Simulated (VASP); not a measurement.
A run of VASP 6.6.1 is set up as follows.

The input INCAR:

```
SYSTEM = TiRu
ALGO     = Normal         ! electronic algorithm
EDIFF    = 1E-6           ! SCF threshold, eV
ENCUT    = 520            ! plane-wave cutoff, eV
GGA      = PS             ! functional
ISIF     = 2              ! what is computed and relaxed
ISMEAR   = 0              ! smearing method
LASPH    = .True.         ! aspherical terms in the spheres
LCHARG   = .False.        ! write CHGCAR
LREAL    = .False.        ! projectors in reciprocal space
LWAVE    = .False.        ! write WAVECAR
NBANDS   = 20             ! bands
NELM     = 60             ! most SCF steps
PREC     = Accurate       ! precision mode
SIGMA    = 0.1            ! smearing width, eV
```

Contents of KPOINTS:

```
k-points
0
Gamma
  14 14 14
  0 0 0
```

POSCAR

```
TiRu
1.0
    3.0459668058      0.0000000000      0.0000000000
    0.0000000000      3.0459668058      0.0000000000
    0.0000000000      0.0000000000      3.0459668058
Ti Ru
1 1
Direct
    0.5000000000      0.5000000000      0.5000000000
    0.0000000000      0.0000000000      0.0000000000
```

Potentials or basis: VASP PAW PBE potentials, release 64 (Ti_sv, Ru_pv).

Launch:

```console
$ cat potpaw_PBE.64/Ti_sv/POTCAR potpaw_PBE.64/Ru_pv/POTCAR > POTCAR
$ mpirun -np 1 vasp_std > vasp.out
```

**Question.** What does it give for the band gap on the k mesh?

**Answer.** None (metal or under the smearing width).

**Question.** Predict the pressure.

**Answer.** -0.2 GPa.

Caveat: the PAW data sets were made with another functional, which shifts forces and pressure a little.

The PBEsol single point behind this (2 atoms in its input) took 18 s (wall time) on one MPI rank of Intel Xeon 6975P-C (Granite Rapids). The host was shared, so the time is rough.
